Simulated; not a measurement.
The following input was run with an electronic-structure code.

```yaml
crystal:
  lattice:
    - [5.92909833, 0.0, 0.0]
    - [0.0, 3.56361707, 0.0]
    - [0.0, 0.0, 6.99178186]
  atoms:
    - { symbol: Ca, position: [0.24906968, 0.25, 0.88814077] }
    - { symbol: Ca, position: [0.75093032, 0.75, 0.11185923] }
    - { symbol: Ca, position: [0.74906968, 0.25, 0.61185923] }
    - { symbol: Ca, position: [0.25093032, 0.75, 0.38814077] }
    - { symbol: F, position: [0.47858423, 0.25, 0.16573719] }
    - { symbol: F, position: [0.52141577, 0.75, 0.83426281] }
    - { symbol: F, position: [0.97858423, 0.25, 0.33426281] }
    - { symbol: F, position: [0.02141577, 0.75, 0.66573719] }
    - { symbol: F, position: [0.64348926, 0.75, 0.42648095] }
    - { symbol: F, position: [0.35651074, 0.25, 0.57351905] }
    - { symbol: F, position: [0.14348926, 0.75, 0.07351905] }
    - { symbol: F, position: [0.85651074, 0.25, 0.92648095] }
basis:
  ecutwfc: 420
kpoints:
  mp_grid: { grid: [4, 6, 4] }
hamiltonian:
  xc: lda
scf:
  occupations: { method: gaussian, width: 0.02 }
output:
  forces: true
  stress: true
  eigenvalues: true
  populations: true
```

Command:
```bash
dft run input.yaml --threads 2 --pin off --max-ram 5120MiB --backend cpu --events-out ev --progress --plain --runs-dir out
```

All numbers below come from an electronic-structure code, DFT LDA, scalar-relativistic, plane waves, PAW.

Part of what the program printed, abridged (final results; tables in files aren't shown):

```
SCF 1 converged in 7 iterations: F = -13466.037260 eV  dr2 = 2.26e-8
SCF converged after 7 iterations
Free energy (F): -13466.037260 eV
Harris-Foulkes:  -13466.037260 eV  (|F-HF|=5.55e-9)
Internal energy: -13466.037260 eV  (E = F + TS)
E sigma→0 (E₀):  -13466.037260 eV
Fermi energy:    7.722638 eV
--- Per-component energies (eV) ---
  E_band       = -669.996696
  E_kinetic    = 2756.865640
  E_local      = -6467.567798  (includes V_loc(G=0)·N_el)
  E_nonlocal   = 872.218089
  E_hartree    = 2232.195292
  E_xc         = -1171.287284
  E_vxc        = -1496.254628  (∫ρ·V_xc dr)
  E_paw        = -4764.859783  (= ΣΔE_a)
  E_vpaw       = -799.666736  (= ΣTr[D̂ρ^β])
  E_aug_tail   = 0.016102  (compensation charges beyond the density's cutoff)
  E_ewald      = -6925.656195
  E_core_change = 2.038677  (= ΣΔE_core)
  E_smearing   =  0.000000  (= −TS)
--- Forces (eV/Å), atoms counted from 1 ---
  atom   1  Ca     0.01245114     0.00000000     0.10479840
  atom   2  Ca    -0.01245114     0.00000000    -0.10479840
  atom   3  Ca     0.01245114     0.00000000    -0.10479840
  atom   4  Ca    -0.01245114     0.00000000     0.10479840
  atom   5  F      0.03264384     0.00000000    -0.13476677
  atom   6  F     -0.03264384     0.00000000     0.13476677
  atom   7  F      0.03264384     0.00000000     0.13476677
  atom   8  F     -0.03264384     0.00000000    -0.13476677
  atom   9  F     -0.02577569     0.00000000     0.00586113
  atom  10  F      0.02577569     0.00000000    -0.00586113
  atom  11  F     -0.02577569     0.00000000    -0.00586113
  atom  12  F      0.02577569     0.00000000     0.00586113
--- Stress (GPa, compression-positive) ---
       -6.306288       0.000000       0.000000
        0.000000      -6.487178       0.000000
        0.000000       0.000000      -6.827975
  P = ⅓ Tr σ = -6.5405 GPa (-65.405 kbar)
--- Band table (eV; the first three rows and the last of 36) ---
  k-point 0: bands = ["-31.6015", "-31.5541", "-31.5515", "-31.5464", "-16.2284", "-15.8782", "-15.7777", "-15.4121", "-15.3380", "-15.1515", "-14.9455", "-14.8628", "-12.8533", "-12.8337", "-12.7831", "-12.7614", "-12.7470", "-12.7421", "-12.7421", "-12.6837", "-12.4923", "-12.4682", "-12.2015", "-12.0266", "1.6338", "1.6977", "1.7128", "1.8041", "2.0826", "2.1360", "2.2545", "2.2917", "2.3365", "2.3532", "2.5768", "2.7606", "2.7847", "3.1448", "3.1628", "3.1733", "3.2381", "3.2476", "3.4642", "3.6031", "3.7018", "3.9035", "3.9141", "3.9845", "11.4608", "11.8092", "12.3437", "12.4610", "13.0144", "13.0911", "13.2932", "13.4159", "13.4485", "13.6309", "13.8413", "13.8928"]
  k-point 1: bands = ["-31.5963", "-31.5665", "-31.5454", "-31.5453", "-16.1781", "-15.8650", "-15.8053", "-15.4351", "-15.3797", "-15.1763", "-14.9266", "-14.8622", "-12.8250", "-12.7763", "-12.7708", "-12.7496", "-12.7445", "-12.7420", "-12.7386", "-12.6722", "-12.5058", "-12.4080", "-12.2804", "-12.0898", "1.5685", "1.5880", "1.7681", "1.7962", "2.1010", "2.1492", "2.2349", "2.2767", "2.4120", "2.4749", "2.6863", "2.8358", "2.8394", "2.8912", "3.1143", "3.2090", "3.2371", "3.3621", "3.4965", "3.6284", "3.7131", "3.7893", "3.8574", "3.8950", "11.7716", "11.9807", "12.3727", "12.4655", "12.8339", "12.8953", "13.4202", "13.4428", "13.4646", "13.5965", "13.7104", "13.8085"]
  k-point 2: bands = ["-31.5829", "-31.5829", "-31.5439", "-31.5439", "-16.0388", "-16.0388", "-15.6252", "-15.6252", "-15.2887", "-15.2887", "-14.8778", "-14.8778", "-12.8026", "-12.8026", "-12.7609", "-12.7609", "-12.7396", "-12.7396", "-12.6067", "-12.6067", "-12.4830", "-12.4830", "-12.2435", "-12.2435", "1.5311", "1.5311", "1.7632", "1.7632", "2.1898", "2.1898", "2.2097", "2.2097", "2.6122", "2.6122", "2.6286", "2.6286", "2.9745", "2.9745", "3.2334", "3.2334", "3.2677", "3.2677", "3.4843", "3.4843", "3.7194", "3.7194", "3.8321", "3.8321", "12.3404", "12.3404", "12.4042", "12.4042", "12.5333", "12.5333", "13.4809", "13.4809", "13.5433", "13.5433", "13.8335", "13.8335"]
  k-point 35: bands = ["-31.5385", "-31.5385", "-31.5385", "-31.5385", "-15.9345", "-15.9345", "-15.9345", "-15.9345", "-15.0508", "-15.0508", "-15.0508", "-15.0508", "-12.8978", "-12.8978", "-12.8978", "-12.8978", "-12.7462", "-12.7462", "-12.7462", "-12.7462", "-12.2591", "-12.2591", "-12.2591", "-12.2591", "1.4522", "1.4522", "1.4522", "1.4522", "1.9287", "1.9287", "1.9287", "1.9287", "2.5972", "2.5972", "2.5972", "2.5972", "3.3404", "3.3404", "3.3404", "3.3404", "3.4554", "3.4554", "3.4554", "3.4554", "3.7429", "3.7429", "3.7429", "3.7429", "13.0116", "13.0116", "13.0116", "13.0116", "13.5323", "13.5323", "13.5323", "13.5323", "13.9117", "13.9117", "13.9117", "13.9117"]
--- Löwdin populations: 12 sites ---
  site symbol q [e]
     0     Ca      8.2831
     1     Ca      8.2831
     2     Ca      8.2831
     3     Ca      8.2831
     4      F      7.7421
     5      F      7.7421
     6      F      7.7421
     7      F      7.7421
     8      F      7.7444
     9      F      7.7444
    10      F      7.7444
    11      F      7.7444
  spilling = 0.009600 (of n_electrons = 96.000000)
```

The run converged.

The run took 27 s on 2 threads of AMD EPYC (Zen 3) (shared host), peak memory 0.54 GiB.